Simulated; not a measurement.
# HfS3 (P2_1/m): notebook, part 2 of 2

Earlier steps stand in the parts before.

**3. Single point, LDA, 19.73 Å³/atom (volume scaled by 0.94)**

input.yaml

```yaml
crystal:
  lattice:
    - [5.0292063594, 0.0, 0.0]
    - [0.0, 3.5254172141, 0.0]
    - [-1.1812652011, 0.0, 8.9039028753]
  atoms:
    - { symbol: Hf, position: [0.71441515, 0.25, 0.34864046] }
    - { symbol: Hf, position: [0.28558485, 0.75, 0.65135954] }
    - { symbol: S, position: [0.47284278, 0.75, 0.17804855] }
    - { symbol: S, position: [0.52715722, 0.25, 0.82195145] }
    - { symbol: S, position: [0.76229764, 0.75, 0.55190101] }
    - { symbol: S, position: [0.23770236, 0.25, 0.44809899] }
    - { symbol: S, position: [0.12427096, 0.25, 0.82181522] }
    - { symbol: S, position: [0.87572904, 0.75, 0.17818478] }
hamiltonian:
  xc: lda
  pseudopotentials: { kind: paw }
kpoints:
  mp_grid: { grid: [5, 7, 3] }
scf:
  occupations: { method: fermi_dirac, width: 0.05 }
output:
  forces: true
  stress: true
  eigenvalues: true
```

Potentials or basis: built-in PAW.

Started as:

```sh
dft run input.yaml --threads 4 --pin off --max-ram 11264MiB --backend cpu --events-out ev --progress --plain --runs-dir out
```

It took 4.9 s on 4 threads of Arm Neoverse V1, shared host; peak memory 0.59 GiB.

The run converged. Its results:

```
Free energy            : -36180.9217 eV
Pressure               : 2.4 GPa
Largest force          : 1.116 eV/Å
Band gap on the k mesh : 0.81 eV, indirect (least direct gap 0.87 eV)
```

Caveat: odd divisions of the mesh miss points on the zone boundary, where band edges often lie, so the gap on the mesh can be too wide; spin-orbit coupling is left out, which moves the levels of the heavy elements; the PAW data sets come from PBE, with cores solved anew for the run's functional, which leaves a small shift of forces and pressure; forces of over 1 eV/Å show positions far from the minimum, so gaps and moduli don't describe the material at rest.

**4. Single point, LDA, 20.15 Å³/atom (volume scaled by 0.96)**

Edit input.yaml of step 3 so:

```diff
@@ -2,5 +2,5 @@
   lattice:
-    - [5.0292063594, 0.0, 0.0]
-    - [0.0, 3.5254172141, 0.0]
-    - [-1.1812652011, 0.0, 8.9039028753]
+    - [5.0646244726, 0.0, 0.0]
+    - [0.0, 3.5502449139, 0.0]
+    - [-1.1895842442, 0.0, 8.9666084826]
   atoms:
```

Started as:

```sh
dft run input.yaml --threads 4 --pin off --max-ram 11264MiB --backend cpu --events-out ev --progress --plain --runs-dir out
```

It took 5 s on 4 threads of Arm Neoverse V1, shared host; peak memory 0.6 GiB.

The run converged. Its results:

```
Free energy            : -36180.9472 eV
Pressure               : 0.1 GPa
Largest force          : 0.774 eV/Å
Band gap on the k mesh : 0.86 eV, indirect (least direct gap 0.91 eV)
```

Caveat: odd divisions of the mesh miss points on the zone boundary, where band edges often lie, so the gap on the mesh can be too wide; spin-orbit coupling is left out, which moves the levels of the heavy elements; the PAW data sets come from PBE, with cores solved anew for the run's functional, which leaves a small shift of forces and pressure.

**5. Single point, LDA, 20.57 Å³/atom (volume scaled by 0.98)**

Edit input.yaml of step 4 so:

```diff
@@ -2,5 +2,5 @@
   lattice:
-    - [5.0646244726, 0.0, 0.0]
-    - [0.0, 3.5502449139, 0.0]
-    - [-1.1895842442, 0.0, 8.9666084826]
+    - [5.099554021, 0.0, 0.0]
+    - [0.0, 3.5747301353, 0.0]
+    - [-1.1977885327, 0.0, 9.028449116]
   atoms:
```

Started as:

```sh
dft run input.yaml --threads 4 --pin off --max-ram 11264MiB --backend cpu --events-out ev --progress --plain --runs-dir out
```

Wall time 5.2 s (4 threads of Arm Neoverse V1, shared host); peak memory 0.61 GiB.

Results (log left out):

| Item | Value |
| --- | --- |
| Free energy | -36180.9256 eV |
| Pressure | -2.1 GPa |
| Largest force | 0.481 eV/Å |
| Band gap on the k mesh | 0.90 eV, indirect (least direct gap 0.95 eV) |

Caveat: odd divisions of the mesh miss points on the zone boundary, where band edges often lie, so the gap on the mesh can be too wide; spin-orbit coupling is left out, which moves the levels of the heavy elements; the PAW data sets come from PBE, with cores solved anew for the run's functional, which leaves a small shift of forces and pressure.

**6. Single point, LDA, 20.99 Å³/atom**

Edit input.yaml of step 5 so:

```diff
@@ -2,5 +2,5 @@
   lattice:
-    - [5.099554021, 0.0, 0.0]
-    - [0.0, 3.5747301353, 0.0]
-    - [-1.1977885327, 0.0, 9.028449116]
+    - [5.1340115123, 0.0, 0.0]
+    - [0.0, 3.59888445, 0.0]
+    - [-1.205881944, 0.0, 9.0894540011]
   atoms:
@@ -25 +25,5 @@
   eigenvalues: true
+  write_density: true
+  write_potential: true
+  elf: true
+  volumetric_format: npy
```

Potentials or basis: built-in PAW.

Started as:

```sh
dft run input.yaml --threads 4 --pin off --max-ram 11264MiB --backend cpu --events-out ev --progress --plain --runs-dir out
```

It took 7.8 s on 4 threads of Arm Neoverse V1, shared host; peak memory 0.61 GiB.

Results (log left out):

```
Free energy            : -36180.8619 eV
Pressure               : -4.0 GPa
Largest force          : 0.296 eV/Å
Band gap on the k mesh : 0.94 eV, indirect (least direct gap 0.98 eV)
```

Caveat: odd divisions of the mesh miss points on the zone boundary, where band edges often lie, so the gap on the mesh can be too wide; spin-orbit coupling is left out, which moves the levels of the heavy elements; the PAW data sets come from PBE, with cores solved anew for the run's functional, which leaves a small shift of forces and pressure.

**7. Single point, LDA, 21.41 Å³/atom (volume scaled by 1.02)**

Edit input.yaml of step 6 so:

```diff
@@ -2,5 +2,5 @@
   lattice:
-    - [5.1340115123, 0.0, 0.0]
-    - [0.0, 3.59888445, 0.0]
-    - [-1.205881944, 0.0, 9.0894540011]
+    - [5.1680125794, 0.0, 0.0]
+    - [0.0, 3.6227188165, 0.0]
+    - [-1.2138681499, 0.0, 9.149650815]
   atoms:
@@ -25,5 +25 @@
   eigenvalues: true
-  write_density: true
-  write_potential: true
-  elf: true
-  volumetric_format: npy
```

Started as:

```sh
dft run input.yaml --threads 4 --pin off --max-ram 11264MiB --backend cpu --events-out ev --progress --plain --runs-dir out
```

Run time: 5.8 s. Hardware: 4 threads of Arm Neoverse V1, shared host; peak memory 0.62 GiB.

It converged, with:

| Item | Value |
| --- | --- |
| Free energy | -36180.7603 eV |
| Pressure | -5.7 GPa |
| Largest force | 0.355 eV/Å |
| Band gap on the k mesh | 0.98 eV, indirect (least direct gap 1.01 eV) |

Caveat: odd divisions of the mesh miss points on the zone boundary, where band edges often lie, so the gap on the mesh can be too wide; spin-orbit coupling is left out, which moves the levels of the heavy elements; the PAW data sets come from PBE, with cores solved anew for the run's functional, which leaves a small shift of forces and pressure.

**8. Single point, LDA, 21.83 Å³/atom (volume scaled by 1.04)**

Edit input.yaml of step 7 so:

```diff
@@ -2,5 +2,5 @@
   lattice:
-    - [5.1680125794, 0.0, 0.0]
-    - [0.0, 3.6227188165, 0.0]
-    - [-1.2138681499, 0.0, 9.149650815]
+    - [5.201572043, 0.0, 0.0]
+    - [0.0, 3.6462436238, 0.0]
+    - [-1.2217506315, 0.0, 9.2090657968]
   atoms:
```

Started as:

```sh
dft run input.yaml --threads 4 --pin off --max-ram 11264MiB --backend cpu --events-out ev --progress --plain --runs-dir out
```

It took 5.7 s on 4 threads of Arm Neoverse V1, shared host; peak memory 0.61 GiB.

Results (log left out):

```yaml
Free_energy: -36180.6246 eV
Pressure: -7.2 GPa
Largest_force: 0.558 eV/Å
Band_gap_on_the_k_mesh: 1.01 eV, indirect (least direct gap 1.04 eV)
```

Caveat: odd divisions of the mesh miss points on the zone boundary, where band edges often lie, so the gap on the mesh can be too wide; spin-orbit coupling is left out, which moves the levels of the heavy elements; the PAW data sets come from PBE, with cores solved anew for the run's functional, which leaves a small shift of forces and pressure.

**9. Single point, LDA, 22.25 Å³/atom (volume scaled by 1.06)**

Edit input.yaml of step 8 so:

```diff
@@ -2,5 +2,5 @@
   lattice:
-    - [5.201572043, 0.0, 0.0]
-    - [0.0, 3.6462436238, 0.0]
-    - [-1.2217506315, 0.0, 9.2090657968]
+    - [5.2347039684, 0.0, 0.0]
+    - [0.0, 3.6694687316, 0.0]
+    - [-1.2295326924, 0.0, 9.2677238483]
   atoms:
```

Potentials or basis: built-in PAW.

Started as:

```sh
dft run input.yaml --threads 4 --pin off --max-ram 11264MiB --backend cpu --events-out ev --progress --plain --runs-dir out
```

It took 5.7 s on 4 threads of Arm Neoverse V1, shared host; peak memory 0.62 GiB.

Results (log left out):

```yaml
Free_energy: -36180.4583 eV
Pressure: -8.6 GPa
Largest_force: 0.783 eV/Å
Band_gap_on_the_k_mesh: 1.04 eV, indirect (least direct gap 1.07 eV)
```

Caveat: odd divisions of the mesh miss points on the zone boundary, where band edges often lie, so the gap on the mesh can be too wide; spin-orbit coupling is left out, which moves the levels of the heavy elements; the PAW data sets come from PBE, with cores solved anew for the run's functional, which leaves a small shift of forces and pressure.

**10. Equation of state, LDA**

This step only gathers the single runs of the series.

What came out:

```yaml
Equilibrium_volume: 20.16 Å³/atom
Bulk_modulus_at_fixed_shape_and_positions: 107 GPa
Pressure_derivative_of_the_bulk_modulus: 4.2
```

Energy against volume, from the lowest point:
| volume (Å³/atom) | energy (meV/atom) |
| --- | --- |
| 19.733 | 3.18 |
| 20.153 | 0.00 |
| 20.573 | 2.69 |
| 20.993 | 10.66 |
| 21.413 | 23.36 |
| 21.833 | 40.32 |
| 22.252 | 61.11 |

Caveat: the cell was scaled at fixed shape and fractional positions, which overstates the stiffness of a crystal with free parameters, most of all of layers and chains. The run has no spin-orbit coupling, so splittings on Hf are missing.

**11. The reference run**

An earlier run on the cell as given: functional PBEsol; potentials or basis built-in PAW; cutoff 420 eV (not typed: the program's choice for these potentials); k mesh 5 × 7 × 3; occupations fermi-dirac, width 0.05 eV; no spin polarisation.

- Pressure: -1.5 GPa
- Largest force: 0.344 eV/Å
- Band gap on the k mesh: 1.00 eV, indirect (least direct gap 1.04 eV)

**12. Overview**

```csv
task,level,points for each segment of the path,gap on the mesh (eV),pressure (GPa),largest force (eV/Å)
band structure,PBEsol,10,1.00,-1.5,0.34
equation of state,LDA,-,-,-,-
single point,PBEsol,-,1.00,-1.5,0.34
```

Alike in all rows: potentials or basis built-in PAW; no spin polarisation; cell as given; k mesh 5 × 7 × 3; cutoff (eV) 420; smearing fermi-dirac 0.05 eV.

Caveats: spin-orbit coupling is left out, which moves the levels of the heavy elements (some runs); this functional lacks dispersion, which binds the layers, so the pressure and a relaxed spacing across them are unreliable (some runs); the PAW data sets come from PBE, with cores solved anew for the run's functional, which leaves a small shift of forces and pressure (some runs); the cell was scaled at fixed shape and fractional positions, which overstates the stiffness of a crystal with free parameters, most of all of layers and chains (some runs); odd divisions of the mesh miss points on the zone boundary, where band edges often lie, so the gap on the mesh can be too wide (some runs).

Absolute energies hang on the potentials; compare differences alone.

**13. Comparison with measurements**

Step 2. A measured gap of HfS3 is 2.45 eV (optical; “Insulator-to-superconductor transition in quasi-one-dimensional HfS3 under pressure”, 2021, arxiv:2111.02060); the calculated 1.00 eV misses it by -1.45 eV. So large a miss can be the level of theory's own, or it may mean another phase, state or a wrong row. Spin-orbit coupling on Hf is left out. The value is that of PBEsol, without temperature or zero-point motion. Semilocal functionals fall short of measured gaps as a rule. The cell is a database's relaxed one, not the measured one, which moves gaps too.
